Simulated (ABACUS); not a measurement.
# YSe under changes of volume

One of the cells (23.186 Å³/atom); the others are scaled copies at fixed shape and fractional positions:

```xyz
2
Lattice="0.0000 2.8515 2.8515 2.8515 0.0000 2.8515 2.8515 2.8515 0.0000" Properties=species:S:1:pos:R:3 pbc="T T T"
Y     2.8515    2.8515    2.8515
Se    0.0000    0.0000    0.0000
```

| Quantity | Value |
| --- | --- |
| Program | ABACUS 3.10.1 |
| Functional | PBE |
| Potentials or basis | PseudoDojo NC SR 0.4.1 PBE standard |
| Cutoff | 1361 eV |
| Density cutoff | 5442 eV |
| Basis | DZP LCAO (the cutoffs set its grid) |
| k mesh | 8 × 8 × 8 |
| Occupations | fermi-dirac, width 0.05 eV |
| Spin | no spin polarisation |

| volume (Å³/atom) | energy over the lowest point (meV/atom) | pressure (GPa) |
| --- | --- | --- |
| 21.795 | ? | ? |
| 22.258 | 41.40 | 7.6 |
| 22.722 | 22.60 | 5.4 |
| 23.186 | 9.88 | 3.4 |
| 23.649 | 2.53 | 1.7 |
| 24.113 | 0.00 | 0.1 |
| 24.577 | 2.06 | -1.4 |

What does the run at 21.795 Å³/atom give?

Energy over the lowest point 67.00 meV/atom; pressure 10.0 GPa.

Worked out: A Birch-Murnaghan fit of order 3 (a polynomial in V^(-2/3)) to the other rows has its minimum at 24.13 Å³/atom with B0 = V·E''(V) = 80 GPa and B' = 4.0. It gives 66.67 meV/atom at 21.795 Å³/atom, against the run's 67.00, and -dE/dV = 10.0 GPa, against 10.0.

Energies are extrapolated to zero smearing.

Caveats: the atomic orbitals were generated for these runs and aren't a published set; the basis of atomic orbitals isn't converged, which shifts pressures, moduli and gaps.

Cost: 7 timed runs behind this (PBE equation of state; inputs of 2 atoms) needed 4.8 to 6.6 s of wall time each (median 6 s), on 4 MPI ranks of AMD EPYC 7B13 (Zen 3). Launch command: `OMP_NUM_THREADS=1 mpirun -np 4 abacus > log`. The hosts were shared with other jobs, which can slow a run.
